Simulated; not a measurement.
# Rh (Fm-3m): notebook, part 2 of 2

**7. Single point, LDA, 13.12 Å³/atom (volume scaled by 0.96)**

Contents of input.yaml:

```yaml
crystal:
  lattice:
    - [0.0, 1.8722002341, 1.8722002341]
    - [1.8722002341, 0.0, 1.8722002341]
    - [1.8722002341, 1.8722002341, 0.0]
  atoms:
    - { symbol: Rh, position: [0.0, 0.0, 0.0] }
kpoints:
  mp_grid: { grid: [12, 12, 12] }
scf:
  occupations: { method: fermi_dirac, width: 0.05 }
hamiltonian:
  xc: lda
  pseudopotentials: { kind: all_electron, lapw: { basis_error: 0.001 } }
output:
  forces: true
  stress: true
  eigenvalues: true
```

Run with:

```
dft run input.yaml --threads 1 --pin off --max-ram 3072MiB --backend cpu --events-out ev --progress --plain --runs-dir out
```

Wall time 4.4 s (1 thread of Arm Neoverse V2, shared host); peak memory 0.26 GiB.

It converged, with:

- Free energy: -130063.2061 eV
- Pressure: 2.3 GPa
- Band gap on the k mesh: none (metal or under the smearing width)

**8. Single point, LDA, 13.40 Å³/atom (volume scaled by 0.98)**

input.yaml, as its differences from that of step 7:

```diff
@@ -2,5 +2,5 @@
   lattice:
-    - [0.0, 1.8722002341, 1.8722002341]
-    - [1.8722002341, 0.0, 1.8722002341]
-    - [1.8722002341, 1.8722002341, 0.0]
+    - [0.0, 1.8851123679, 1.8851123679]
+    - [1.8851123679, 0.0, 1.8851123679]
+    - [1.8851123679, 1.8851123679, 0.0]
   atoms:
```

Run with:

```
dft run input.yaml --threads 1 --pin off --max-ram 3072MiB --backend cpu --events-out ev --progress --plain --runs-dir out
```

It took 4.3 s on 1 thread of Arm Neoverse V2, shared host; peak memory 0.26 GiB.

Results (log left out):

```
Free energy            : -130063.2044 eV
Pressure               : -4.2 GPa
Band gap on the k mesh : none (metal or under the smearing width)
```

**9. Single point, LDA, 13.67 Å³/atom**

input.yaml, as its differences from that of step 8:

```diff
@@ -2,5 +2,5 @@
   lattice:
-    - [0.0, 1.8851123679, 1.8851123679]
-    - [1.8851123679, 0.0, 1.8851123679]
-    - [1.8851123679, 1.8851123679, 0.0]
+    - [0.0, 1.89785, 1.89785]
+    - [1.89785, 0.0, 1.89785]
+    - [1.89785, 1.89785, 0.0]
   atoms:
```

Potentials or basis: all-electron LAPW, scalar-relativistic.

Run with:

```
dft run input.yaml --threads 1 --pin off --max-ram 3072MiB --backend cpu --events-out ev --progress --plain --runs-dir out
```

Run time: 4.2 s. Hardware: 1 thread of Arm Neoverse V2, shared host; peak memory 0.26 GiB.

Results (log left out):

```
Free energy            : -130063.1923 eV
Pressure               : -9.9 GPa
Band gap on the k mesh : none (metal or under the smearing width)
```

**10. Single point, LDA, 13.94 Å³/atom (volume scaled by 1.02)**

input.yaml, as its differences from that of step 9:

```diff
@@ -2,5 +2,5 @@
   lattice:
-    - [0.0, 1.89785, 1.89785]
-    - [1.89785, 0.0, 1.89785]
-    - [1.89785, 1.89785, 0.0]
+    - [0.0, 1.9104189093, 1.9104189093]
+    - [1.9104189093, 0.0, 1.9104189093]
+    - [1.9104189093, 1.9104189093, 0.0]
   atoms:
```

Run with:

```
dft run input.yaml --threads 1 --pin off --max-ram 3072MiB --backend cpu --events-out ev --progress --plain --runs-dir out
```

Wall time 4.3 s (1 thread of Arm Neoverse V2, shared host); peak memory 0.26 GiB.

The run converged. Its results:

```
Free energy            : -130063.1710 eV
Pressure               : -14.9 GPa
Band gap on the k mesh : none (metal or under the smearing width)
```

**11. Single point, LDA, 14.22 Å³/atom (volume scaled by 1.04)**

input.yaml, as its differences from that of step 10:

```diff
@@ -2,5 +2,5 @@
   lattice:
-    - [0.0, 1.9104189093, 1.9104189093]
-    - [1.9104189093, 0.0, 1.9104189093]
-    - [1.9104189093, 1.9104189093, 0.0]
+    - [0.0, 1.9228245745, 1.9228245745]
+    - [1.9228245745, 0.0, 1.9228245745]
+    - [1.9228245745, 1.9228245745, 0.0]
   atoms:
```

Run with:

```
dft run input.yaml --threads 1 --pin off --max-ram 3072MiB --backend cpu --events-out ev --progress --plain --runs-dir out
```

Wall time 4.3 s (1 thread of Arm Neoverse V2, shared host); peak memory 0.26 GiB.

It converged, with:

```
Free energy            : -130063.1417 eV
Pressure               : -19.3 GPa
Band gap on the k mesh : none (metal or under the smearing width)
```

**12. Single point, LDA, 14.49 Å³/atom (volume scaled by 1.06)**

input.yaml, as its differences from that of step 11:

```diff
@@ -2,5 +2,5 @@
   lattice:
-    - [0.0, 1.9228245745, 1.9228245745]
-    - [1.9228245745, 0.0, 1.9228245745]
-    - [1.9228245745, 1.9228245745, 0.0]
+    - [0.0, 1.935072195, 1.935072195]
+    - [1.935072195, 0.0, 1.935072195]
+    - [1.935072195, 1.935072195, 0.0]
   atoms:
```

Potentials or basis: all-electron LAPW, scalar-relativistic.

Run with:

```
dft run input.yaml --threads 1 --pin off --max-ram 3072MiB --backend cpu --events-out ev --progress --plain --runs-dir out
```

It took 4.4 s on 1 thread of Arm Neoverse V2, shared host; peak memory 0.26 GiB.

The run converged. Its results:

```
Free energy            : -130063.1054 eV
Pressure               : -23.2 GPa
Band gap on the k mesh : none (metal or under the smearing width)
```

**13. Equation of state, LDA**

No new run: the results of the series are fitted here.

Results:

```yaml
Equilibrium_volume: 13.22 Å³/atom
Bulk_modulus: 319 GPa
Pressure_derivative_of_the_bulk_modulus: 5.1
```

Energy against volume, from the lowest point:
| volume (Å³/atom) | energy (meV/atom) |
| --- | --- |
| 12.851 | 10.05 |
| 13.125 | 0.00 |
| 13.398 | 1.72 |
| 13.671 | 13.82 |
| 13.945 | 35.06 |
| 14.218 | 64.35 |
| 14.492 | 100.70 |

**14. Summary**

| task | level | cutoff (eV) | pressure (GPa) |
| --- | --- | --- | --- |
| band structure | PBEsol | 278 | -3.7 |
| band structure | LDA | 278 | -9.9 |
| band structure | r2SCAN | 278 | 0.9 |
| band structure | PBE | 278 | 7.2 |
| equation of state | LDA | - | - |

Alike in all rows: potentials or basis all-electron LAPW, scalar-relativistic; no spin polarisation; cell as given; k mesh 12 × 12 × 12; smearing fermi-dirac 0.05 eV; basis error allowed 0.001 eV/atom.

The pressure there spans -9.9 GPa (LDA) to 7.2 GPa (PBE); a positive pressure means that this level wants a larger cell, a negative one a smaller.

Compare energies only between runs with the same functional and basis.

**15. Comparison with measurements**

Step 13. A measured bulk modulus of Rh is 264 GPa (quoted in “Thermal equation of state of rhodium characterized by XRD in a resistively heated diamond anvil cell”, 2024, pmc:11535440); the calculated 319 GPa misses it by +20.9 %. The fit is for a static lattice scaled at fixed shape and fixed fractional positions.
